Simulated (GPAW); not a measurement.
Runs of GPAW 26.7.0 on ZrSe2. Symmetry: P-3m1, No. 164, trigonal system. Conventional cell: a = 3.798 Å, b = 3.798 Å, c = 6.192 Å, α = 90.00°, β = 90.00°, γ = 120.00°. Zr (site symmetry -3m) is surrounded by 6 Se at 2.68 Å. Se (site symmetry 3m) is surrounded by 3 Zr at 2.68 Å. 

| task | level | potentials or basis | spin | cell | k mesh | maxiter | band path | band points | spin axis theta (degrees) | spin axis phi (degrees) | other keys | gap on the mesh (eV) | pressure (GPa) | relaxed volume (Å³/atom) | largest force (eV/Å) |
| --- | --- | --- | --- | --- | --- | --- | --- | --- | --- | --- | --- | --- | --- | --- | --- |
| band structure | M06-L | GPAW PAW data sets (gpaw-data 1.2.1), pw | SOC, no magnetisation | as given | 6 × 6 × 3 | 150 | GMKGALHA,LM,KH | 60 | 90 | 45 | - | 0.54 | 2.1 | - | 0.60 |
| band structure | TASK | GPAW PAW data sets (gpaw-data 1.2.1), pw | SOC, no magnetisation | as given | 6 × 6 × 3 | 150 | GMKGALHA,LM,KH | 80 | 0 | 0 | - | (d) | 7.8 | - | 0.14 |
| Fermi surface | RPBE | the program's PAW data sets (release 1.2.1) made for this functional, pw | off | as given | 5 × 5 × 3 | 75 | - | - | - | - | several, not listed | (a) | (b) | - | 0.32 |
| relaxation of cell and atoms | PBEsol+D3(BJ) | PAW data sets generated in the run's folder for this functional, pw | off | relaxed | 8 × 8 × 5 | 150 | - | - | - | - | - | none | 0.0 | 22.53 | - |
| relaxation of cell and atoms | BLYP+D3 | PAW data sets generated in the run's folder for this functional, pw | off | relaxed | 6 × 6 × 3 | 150 | - | - | - | - | - | 0.47 | 0.0 | (c) | 0.01 |

Alike in all rows: cutoff (eV) 600; smearing fermi-dirac 0.05 eV.

Problem. Estimate the missing entries.

Solution. (a) 0.49; (b) 4.0; (c) 26.70; (d) 1.06.

Caveats: spin-orbit coupling was added after a scalar SCF, so levels and gaps hold it while energy, forces, pressure and moments don't (some runs); this program's spin-orbit splittings come out too wide for heavy elements (some runs); the PAW data sets were made with another functional, which shifts forces and pressure a little (some runs); an odd mesh through Γ misses points on the zone boundary, where band edges often lie (some runs); the real-space grid changes only in steps as the cell moves (some runs); the mesh misses the band edges, which the band path finds closer together (some runs); this functional lacks dispersion, which binds the layers, so the pressure and a relaxed spacing across them are unreliable (some runs).

A k mesh can miss the band edges, and rows without SOC leave out spin-orbit coupling on Se, Zr.

A gap of «none» marks a metal or a gap under the smearing width.

Runs at the PBE level aren't shown here.

Cost: 5 timed runs behind this took 24 s to 7.8 min of wall time each (median 4.7 min), on one thread of various AMD EPYC and Arm Neoverse processors. Of these: TASK band structure, 4.5 min; M06-L band structure, 4.7 min; BLYP+D3 cell relaxation, 5.3 min; PBEsol+D3(BJ) cell relaxation, 7.8 min. This isn't a like-for-like benchmark. The hosts were shared with other jobs, which can slow a run.
